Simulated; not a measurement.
# YP: what the functional changes, part 2 of 2

Aim: hold the geometry of YP and change the functional (LDA, PBEsol, r²SCAN), with LAPW and PAW, to see how pressure and electronic structure move. Some runs scale the volume too.

Several functionals; a database cell (COD). The steps go on from the part before.

### Step 9. PBEsol, PAW, volume × 1.04

Contents of input.yaml:

```yaml
crystal:
  lattice:
    - [0.0, 2.8682542722, 2.8682542722]
    - [2.8682542722, 0.0, 2.8682542722]
    - [2.8682542722, 2.8682542722, 0.0]
  atoms:
    - { symbol: "Y", position: [0.5, 0.5, 0.5] }
    - { symbol: P, position: [0.0, 0.0, 0.0] }
kpoints:
  mp_grid: { grid: [10, 10, 10] }
scf:
  occupations: { method: fermi_dirac, width: 0.05 }
hamiltonian:
  xc: pbesol
  pseudopotentials: { kind: paw }
output:
  forces: true
  stress: true
  eigenvalues: true
  efg: { contact_densities: true }
  write_density: true
  write_potential: true
  elf: true
  volumetric_format: npy
```

Launch:

```console
dft run input.yaml --threads 1 --pin off --max-ram 2048MiB --backend cpu --events-out ev --progress --plain --runs-dir out
```

What it wrote, shortened:

```text
Y: output.efg is read without spin–orbit coupling, which moves field gradients at and beside such atoms by some per cent and up to a factor of two; PAW files take it under magnetization.noncollinear and magnetization.spin_orbit
[...]
Pseudopotentials: kind: paw
Pseudopotential: Y, paw, valence charge 11, recommended cutoff 420 eV (normal)
Pseudopotential: P, paw, valence charge 5, recommended cutoff 420 eV (normal)
Functional definition: PBEsol
[...]
Crystal: 2 atoms, lattice volume = 47.194 Å³
Basis set: ecut = 420 eV, 941 PW (Γ), exchange–correlation on 60×60×60 points (8 copies of the dense FFT grid, shifted against one another)
Bands: 12, of which v1, the nominal top of the filled ones, is band 8 counted from 1 (7 counted from 0)
Symmetry: 48 space group operations
Space group: Fm-3m (ITA 225), of the structure as read, at distance tolerance 3.6e-5 Å
k-points: 47 of 1000
[...]
Fermi energy:    8.887425 eV
[...]
--- Forces (eV/Å), atoms counted from 1 ---
  atom   1  Y      0.00000000    -0.00000000    -0.00000000
  atom   2  P     -0.00000000     0.00000000    -0.00000000
[...]
--- Stress (GPa, compression-positive) ---
       -5.603912      -0.000000      -0.000000
       -0.000000      -5.603912      -0.000000
       -0.000000       0.000000      -5.603912
  P = ⅓ Tr σ = -5.6039 GPa (-56.039 kbar)
--- PAW observables at the nuclei: V_zz in 10²¹ V/m², potentials from the cell's mean, atoms counted from 1 ---
  atom   1  Y  V_zz =    -0.000000   η = 0.0000   by run symmetry: forbidden
            electrostatic potential = -5714.397012 V   contact ρ = 443146.142531 e/Å³
  atom   2  P  V_zz =    -0.000000   η = 0.0000   by run symmetry: forbidden
            electrostatic potential = -1497.076850 V   contact ρ = 15961.573982 e/Å³
--- Band table (eV; the first three rows and the last of 47) ---
  k-point 0: bands = ["-33.2032", "-13.1501", "-13.1501", "-13.1501", "-1.3324", "9.2803", "9.2803", "9.2803", "10.3732", "10.3732", "10.3732", "11.0702"]
[...]
```

Wall time 3.6 s (1 thread of Arm Neoverse V1, shared host); peak memory 0.36 GiB.

This run gives: pressure -5.60 GPa; no gap.

### Step 10. r²SCAN, LAPW

Contents of input.yaml:

```yaml
crystal:
  lattice:
    - [0.0, 2.831, 2.831]
    - [2.831, 0.0, 2.831]
    - [2.831, 2.831, 0.0]
  atoms:
    - { symbol: "Y", position: [0.5, 0.5, 0.5] }
    - { symbol: P, position: [0.0, 0.0, 0.0] }
kpoints:
  mp_grid: { grid: [10, 10, 10] }
  band_path:
    path:
      - [0.0, 0.0, 0.0]
      - [0.5, 0.0, 0.5]
      - [0.625, 0.25, 0.625]
      - [0.375, 0.375, 0.75]
      - [0.0, 0.0, 0.0]
      - [0.5, 0.5, 0.5]
      - [0.5, 0.25, 0.75]
      - [0.5, 0.0, 0.5]
    npoints: 5
scf:
  occupations: { method: fermi_dirac, width: 0.05 }
hamiltonian:
  xc: r2scan
  pseudopotentials: { kind: all_electron, lapw: { basis_error: 0.001 } }
output:
  forces: true
  stress: true
  eigenvalues: true
```

Launch:

```console
dft run input.yaml --threads 1 --pin off --max-ram 2048MiB --backend cpu --events-out ev --progress --plain --runs-dir out
```

What it wrote, shortened:

```text
LAPW: plane waves up to 6.740 Å⁻¹, error target 1.0e-3 eV per atom; small_component_spin mean_spin; P in spheres of 1.262 Å, 13 of its electrons in bands, Dirac shells []; Y in spheres of 1.569 Å, 27 of its electrons in bands, Dirac shells []
[...]
Pseudopotentials: kind: all_electron
Pseudopotential: Y, LAPW, valence charge 27, Koelling and Harmon's equation, gaussian nucleus
Pseudopotential: P, LAPW, valence charge 13, Koelling and Harmon's equation, gaussian nucleus
Functional definition: r2SCAN
[...]
Crystal: 2 atoms, lattice volume = 45.378 Å³
Basis set: ecut = 173.0620145205851 eV, 259 PW (Γ), exchange–correlation at level 3
Bands: 24, of which v1, the nominal top of the filled ones, is band 20 counted from 1 (19 counted from 0)
Symmetry: 48 space group operations
Space group: Fm-3m (ITA 225), of the structure as read, at distance tolerance 3.6e-5 Å
k-points: 47 of 1000
[...]
the basis was enlarged: its passes take 3.3 MiB over the memory plan, 1 of 1 planned eigensolver slots
[...]
SCF iter   8: F=-101450.597253 eV  HF=-101450.597253 eV  |F-HF|=4.89e-9  |Δ(HF+E_count)|=   1.89e-9  Δρ=2.95e-6  dr2=7.67e-9  dr2_τ=3.45e-10  ethr=4.12e-10  ⟨swp⟩=2.0  Hψ=3341  notcnv=0
[...]
NSCF: frozen V_eff on 36 k-points
SCF converged after 8 iterations
Free energy (F): -101450.597253 eV
[...]
E sigma→0 (E₀):  -101450.596567 eV
Entropy (-TS):   -0.001372 eV (-0.686 meV/atom)
Fermi energy:    10.902851 eV
[...]
--- Forces (eV/Å), atoms counted from 1 ---
  atom   1  Y      0.00000000    -0.00000000    -0.00000000
  atom   2  P     -0.00000000     0.00000000     0.00000000
[...]
--- Stress (GPa, compression-positive) ---
        0.973483       0.000000      -0.000000
        0.000000       0.973483       0.000000
       -0.000000       0.000000       0.973483
  P = ⅓ Tr σ = 0.9735 GPa (9.735 kbar)
--- Band table (eV; the first three rows and the last of 47) ---
[... band rows left out ...]
[...]
```

It took 12 s on 1 thread of Arm Neoverse V1, shared host; peak memory 0.34 GiB.

This run gives: pressure 0.97 GPa; no gap.

### Step 11. r²SCAN, PAW

input.yaml, as its differences from that of step 10:

```diff
@@ -25,3 +25,3 @@
   xc: r2scan
-  pseudopotentials: { kind: all_electron, lapw: { basis_error: 0.001 } }
+  pseudopotentials: { kind: paw }
 output:
@@ -30 +30,2 @@
   eigenvalues: true
+  efg: { contact_densities: true }
```

Launch:

```console
dft run input.yaml --threads 1 --pin off --max-ram 2048MiB --backend cpu --events-out ev --progress --plain --runs-dir out
```

What it wrote, shortened:

```text
Y: output.efg is read without spin–orbit coupling, which moves field gradients at and beside such atoms by some per cent and up to a factor of two; PAW files take it under magnetization.noncollinear and magnetization.spin_orbit
[...]
Pseudopotentials: kind: paw
Pseudopotential: Y, paw, valence charge 11, recommended cutoff 500 eV (meta_gga)
Pseudopotential: P, paw, valence charge 5, recommended cutoff 500 eV (meta_gga)
Functional definition: r2SCAN
[...]
Crystal: 2 atoms, lattice volume = 45.378 Å³
Basis set: ecut = 500 eV, 1139 PW (Γ), exchange–correlation on 120×120×120 points (64 copies of the dense FFT grid, shifted against one another)
Bands: 12, of which v1, the nominal top of the filled ones, is band 8 counted from 1 (7 counted from 0)
Symmetry: 48 space group operations
Space group: Fm-3m (ITA 225), of the structure as read, at distance tolerance 3.6e-5 Å
k-points: 47 of 1000
[...]
Fermi energy:    9.418472 eV
[...]
--- Forces (eV/Å), atoms counted from 1 ---
  atom   1  Y      0.00000000    -0.00000000    -0.00000000
  atom   2  P     -0.00000000    -0.00000000    -0.00000000
[...]
--- Stress (GPa, compression-positive) ---
        0.994543       0.000000      -0.000000
       -0.000000       0.994543      -0.000000
        0.000000      -0.000000       0.994543
  P = ⅓ Tr σ = 0.9945 GPa (9.945 kbar)
--- PAW observables at the nuclei: V_zz in 10²¹ V/m², potentials from the cell's mean, atoms counted from 1 ---
  atom   1  Y  V_zz =    -0.000000   η = 0.0000   by run symmetry: forbidden
            electrostatic potential = -5714.602150 V   contact ρ = 443556.632352 e/Å³
  atom   2  P  V_zz =    -0.000000   η = 0.0000   by run symmetry: forbidden
            electrostatic potential = -1497.810660 V   contact ρ = 15992.934133 e/Å³
--- Band table (eV; the first three rows and the last of 47) ---
  k-point 0: bands = ["-34.1261", "-13.3854", "-13.3854", "-13.3854", "-1.4255", "9.7796", "9.7796", "9.7796", "11.2141", "11.2141", "11.2141", "11.8754"]
[...]
```

Wall time 6.8 s (1 thread of Arm Neoverse V1, shared host); peak memory 0.45 GiB.

In short: pressure 0.99 GPa; no gap.

### Step 12. r²SCAN, LAPW, volume × 0.96

Contents of input.yaml:

```yaml
crystal:
  lattice:
    - [0.0, 2.792738553, 2.792738553]
    - [2.792738553, 0.0, 2.792738553]
    - [2.792738553, 2.792738553, 0.0]
  atoms:
    - { symbol: "Y", position: [0.5, 0.5, 0.5] }
    - { symbol: P, position: [0.0, 0.0, 0.0] }
kpoints:
  mp_grid: { grid: [10, 10, 10] }
scf:
  occupations: { method: fermi_dirac, width: 0.05 }
hamiltonian:
  xc: r2scan
  pseudopotentials: { kind: all_electron, lapw: { basis_error: 0.001 } }
output:
  forces: true
  stress: true
  eigenvalues: true
```

Launch:

```console
dft run input.yaml --threads 1 --pin off --max-ram 2048MiB --backend cpu --events-out ev --progress --plain --runs-dir out
```

What it wrote, shortened:

```text
LAPW: plane waves up to 6.838 Å⁻¹, error target 1.0e-3 eV per atom; small_component_spin mean_spin; P in spheres of 1.245 Å, 13 of its electrons in bands, Dirac shells []; Y in spheres of 1.548 Å, 27 of its electrons in bands, Dirac shells []
[...]
Pseudopotentials: kind: all_electron
Pseudopotential: Y, LAPW, valence charge 27, Koelling and Harmon's equation, gaussian nucleus
Pseudopotential: P, LAPW, valence charge 13, Koelling and Harmon's equation, gaussian nucleus
Functional definition: r2SCAN
[...]
Crystal: 2 atoms, lattice volume = 43.563 Å³
Basis set: ecut = 178.1303918256859 eV, 259 PW (Γ), exchange–correlation at level 3
Bands: 24, of which v1, the nominal top of the filled ones, is band 20 counted from 1 (19 counted from 0)
Symmetry: 48 space group operations
Space group: Fm-3m (ITA 225), of the structure as read, at distance tolerance 3.5e-5 Å
k-points: 47 of 1000
[...]
the basis was enlarged: its passes take 5.2 MiB over the memory plan, 1 of 1 planned eigensolver slots
[...]
SCF iter   7: F=-101450.563656 eV  HF=-101450.563656 eV  |F-HF|=3.83e-9  |Δ(HF+E_count)|=   1.05e-6  Δρ=2.32e-6  dr2=2.99e-9  dr2_τ=8.77e-9  ethr=3.62e-10  ⟨swp⟩=3.0  Hψ=3594  notcnv=0
[...]
SCF converged after 7 iterations
Free energy (F): -101450.563656 eV
[...]
E sigma→0 (E₀):  -101450.563042 eV
Entropy (-TS):   -0.001229 eV (-0.614 meV/atom)
Fermi energy:    11.458740 eV
[...]
--- Forces (eV/Å), atoms counted from 1 ---
  atom   1  Y      0.00000000    -0.00000000    -0.00000000
  atom   2  P     -0.00000000     0.00000000    -0.00000000
[...]
--- Stress (GPa, compression-positive) ---
        5.096745      -0.000000      -0.000000
       -0.000000       5.096745      -0.000000
       -0.000000      -0.000000       5.096745
  P = ⅓ Tr σ = 5.0967 GPa (50.967 kbar)
--- Band table (eV; the first three rows and the last of 47) ---
[... band rows left out ...]
[...]
```

Run time: 9.8 s. Hardware: 1 thread of Arm Neoverse V1, shared host; peak memory 0.34 GiB.

In short: pressure 5.10 GPa; no gap.

### Step 13. r²SCAN, PAW, volume × 0.96

input.yaml, as its differences from that of step 12:

```diff
@@ -14,3 +14,3 @@
   xc: r2scan
-  pseudopotentials: { kind: all_electron, lapw: { basis_error: 0.001 } }
+  pseudopotentials: { kind: paw }
 output:
@@ -19 +19,2 @@
   eigenvalues: true
+  efg: { contact_densities: true }
```

Launch:

```console
dft run input.yaml --threads 1 --pin off --max-ram 2048MiB --backend cpu --events-out ev --progress --plain --runs-dir out
```

What it wrote, shortened:

```text
Y: output.efg is read without spin–orbit coupling, which moves field gradients at and beside such atoms by some per cent and up to a factor of two; PAW files take it under magnetization.noncollinear and magnetization.spin_orbit
[...]
Pseudopotentials: kind: paw
Pseudopotential: Y, paw, valence charge 11, recommended cutoff 500 eV (meta_gga)
Pseudopotential: P, paw, valence charge 5, recommended cutoff 500 eV (meta_gga)
Functional definition: r2SCAN
[...]
Crystal: 2 atoms, lattice volume = 43.563 Å³
Basis set: ecut = 500 eV, 1067 PW (Γ), exchange–correlation on 120×120×120 points (64 copies of the dense FFT grid, shifted against one another)
Bands: 12, of which v1, the nominal top of the filled ones, is band 8 counted from 1 (7 counted from 0)
Symmetry: 48 space group operations
Space group: Fm-3m (ITA 225), of the structure as read, at distance tolerance 3.5e-5 Å
k-points: 47 of 1000
[...]
Fermi energy:    9.913058 eV
[...]
--- Forces (eV/Å), atoms counted from 1 ---
  atom   1  Y      0.00000000    -0.00000000    -0.00000000
  atom   2  P     -0.00000000     0.00000000    -0.00000000
[...]
--- Stress (GPa, compression-positive) ---
        5.122773       0.000000       0.000000
       -0.000000       5.122773       0.000000
        0.000000      -0.000000       5.122773
  P = ⅓ Tr σ = 5.1228 GPa (51.228 kbar)
--- PAW observables at the nuclei: V_zz in 10²¹ V/m², potentials from the cell's mean, atoms counted from 1 ---
  atom   1  Y  V_zz =    +0.000000   η = 0.0000   by run symmetry: forbidden
            electrostatic potential = -5715.430253 V   contact ρ = 443556.891005 e/Å³
  atom   2  P  V_zz =    +0.000000   η = 0.0000   by run symmetry: forbidden
            electrostatic potential = -1498.461454 V   contact ρ = 15992.931457 e/Å³
--- Band table (eV; the first three rows and the last of 47) ---
  k-point 0: bands = ["-33.4430", "-12.7125", "-12.7125", "-12.7125", "-1.0762", "10.3219", "10.3219", "10.3219", "11.6973", "11.6973", "11.6973", "12.4045"]
[...]
```

Wall time 5.5 s (1 thread of Arm Neoverse V1, shared host); peak memory 0.44 GiB.

This run gives: pressure 5.12 GPa; no gap.

### Step 14. Functionals side by side

| run | pressure (GPa) | SCF cycles, all passes |
| --- | --- | --- |
| LDA, LAPW | -4.76 | 7 |
| LDA, PAW | -4.76 | 6 |
| LDA, LAPW, volume × 0.96 | -1.33 | 6 |
| LDA, PAW, volume × 0.96 | -1.34 | 6 |
| PBEsol, LAPW | -2.67 | 7 |
| PBEsol, PAW | -2.67 | 6 |
| PBEsol, LAPW, volume × 1.04 | -5.61 | 7 |
| PBEsol, PAW, volume × 1.04 | -5.60 | 6 |
| r²SCAN, LAPW | 0.97 | 8 |
| r²SCAN, PAW | 0.99 | 6 |
| r²SCAN, LAPW, volume × 0.96 | 5.10 | 7 |
| r²SCAN, PAW, volume × 0.96 | 5.12 | 6 |

### Step 15. Outcome

What follows sums up all 2 parts.

| quantity | value |
| --- | --- |
| pressure, LDA (LAPW) | -4.76 GPa |
| pressure, PBEsol (LAPW) | -2.67 GPa |
| pressure, r²SCAN (LAPW) | 0.97 GPa |
| pressure, LDA, LAPW, volume × 0.96 | -1.33 GPa |
| pressure, PBEsol, LAPW, volume × 1.04 | -5.61 GPa |
| pressure, r²SCAN, LAPW, volume × 0.96 | 5.10 GPa |

**Reading.** At the same cell the pressure rises in the order LDA (-4.8 GPa) < PBEsol (-2.7 GPa) < r²SCAN (1.0 GPa) (LAPW): the lower it is, the smaller the cell that the functional wants. A straight line through the two LDA volumes puts zero pressure near 21.43 Å³/atom. A straight line through the two r²SCAN volumes puts zero pressure near 22.90 Å³/atom. Over the pairs set side by side here (LDA, LDA, PBEsol, PBEsol, r²SCAN, r²SCAN), PAW stays within 0.03 GPa of LAPW.
